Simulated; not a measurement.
Runs of the program on LaCo2P2. The structure is tetragonal, space group I4/mmm (No. 139). Conventional cell: a = 3.800 Å, b = 3.800 Å, c = 11.014 Å, α = 90.00°, β = 90.00°, γ = 90.00°. Around La (site symmetry 4/mmm) lie 8 P at 3.15 Å and 8 Co at 3.35 Å. Around Co (site symmetry -4m2) lie 4 P at 2.20 Å. Around P (site symmetry 4mm) lie 4 Co at 2.20 Å. The cell is a database's computed one.

```tsv
spin	k mesh	gap on the mesh (eV)	pressure (GPa)	moment (μB)	largest force (eV/Å)
collinear, antiferromagnetic start	10 × 10 × 10	none	1.9	1.07	0.52
collinear, ferrimagnetic start	10 × 10 × 10	none	1.9	1.07	0.52
non-collinear, random start	7 × 7 × 7	none	(a)	0.96	0.53
off	10 × 10 × 10	none	1.4	-	0.57
collinear, ferromagnetic start	10 × 10 × 10	none	1.9	1.07	0.52
```

Alike in all rows: task single point; level PBE; potentials or basis built-in PAW; cell as given; cutoff (eV) 420; smearing fermi-dirac 0.05 eV.

Task: Fill in the values left out.

Result: (a) 1.8.

Caveats: the starting moments weren't kept (some runs).

A k mesh can miss the band edges, and the runs leave out spin-orbit coupling on La.

A gap of «none» marks a metal or a gap under the smearing width.

Cost: 5 timed runs behind this (PBE single point; inputs of 5 atoms) took 10 s to 1.8 min of wall time each (median 70 s), on 2 threads of Arm Neoverse V1. Launch command: `dft run input.yaml --threads 2 --pin off --max-ram 5632MiB --backend cpu --events-out ev --progress --plain --runs-dir out`. The hosts were shared with other jobs. The program was a development build.
